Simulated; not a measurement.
**Defects and dopants in GaP**

Calculated with a plane-wave PAW code (scalar-relativistic, PAW set soft_2), not measured. The host crystal, relaxed (Kohn–Sham gap 1.58 eV):

```cif
data_structure
_symmetry_space_group_name_H-M 'F-43m'
_symmetry_Int_Tables_number 216
_cell_length_a 5.5051
_cell_length_b 5.5051
_cell_length_c 5.5051
_cell_angle_alpha 90.000
_cell_angle_beta 90.000
_cell_angle_gamma 90.000
_cell_volume 166.84
loop_
_atom_site_label
_atom_site_type_symbol
_atom_site_symmetry_multiplicity
_atom_site_Wyckoff_symbol
_atom_site_fract_x
_atom_site_fract_y
_atom_site_fract_z
_atom_site_occupancy
Ga1 Ga 4 a 0.00000 0.00000 0.00000 1
P1 P 4 d 0.25000 0.25000 0.75000 1
```

Atoms are relaxed in small periodic supercells at the host's cell. Formation energies are those of the neutral defect, with atoms from and to the elements' standard states and no corrections; they are left out where an element with a U changes, an open 4f shell is known to end too high at times, atoms moved far or the cell holds a carrier in a band. Levels (charge-transition levels between lowest states, in eV over the host's valence band top) are given only between neighbouring charges that were both run, relaxed alike and hold no carrier in the host's bands; gaps are mostly too small at this level of theory, and levels shift with them. Distances are those to the atoms of the nearest element, out to 1.25 times the shortest (mean and range); atoms of other elements can lie among them. They are left out where the atom moved off its site or the cell is too small to hold the shell. Moments under 0.05 μB aren't shown.

```csv
defect,method,host atoms,formation energy (eV),"nearest element, host → defect (Å)",levels (eV),notes
Pb on a Ga site,PBE,32,2.48,4 P: 2.38 → 2.65,(+1/0) 1.02,a c
Bi on a Ga site,PBE,32,2.75,4 P: 2.38 → 2.71,–,a
P vacancy,PBE,32,3.52,4 Ga: 2.38 → 2.23 (2.18 to 2.26),–,b c
Ga vacancy,PBE,32,–,?,–,b d
```

Notes: a, atoms kept the symmetry of the start, so a distorted state could lie lower; b, one start alone; c, the neutral cell has a partly filled level in the gap; d, the neutral cell holds a carrier in a band of the host.

Question: Fill in the withheld row.

Answer: nearest element, host → defect (Å): 4 P: 2.38 → 2.32 (2.31 to 2.33).

Among the PBE rows the formation energy rises in the order Pb on a Ga site (2.48), Bi on a Ga site (2.75), P vacancy (3.52).

Caveats: small cells.

Timing: 24 of the runs behind this took 0.85 s to 7.3 min of wall time each (median 5.8 s), on 8 threads of Arm Neoverse V1 or Arm Neoverse V2. Of these: PBE cell relaxation (4 runs, 2 atoms), 1.4 to 1.7 s each; PBE phonon run (3 runs), 5 to 6.3 s each; PBE single point (4 runs, 32 atoms), 4.3 to 8.1 s each; PBE relaxation (9 runs, 31 to 32 atoms), 24 s to 7.3 min each. Launch command: `dft run input.yaml --threads 8 --pin off --max-ram 16384MiB --backend cpu --events-out ev --progress --plain --runs-dir out`. The times give a sense of scale, and aren't a controlled comparison. The machines were shared, and the program was a development build.
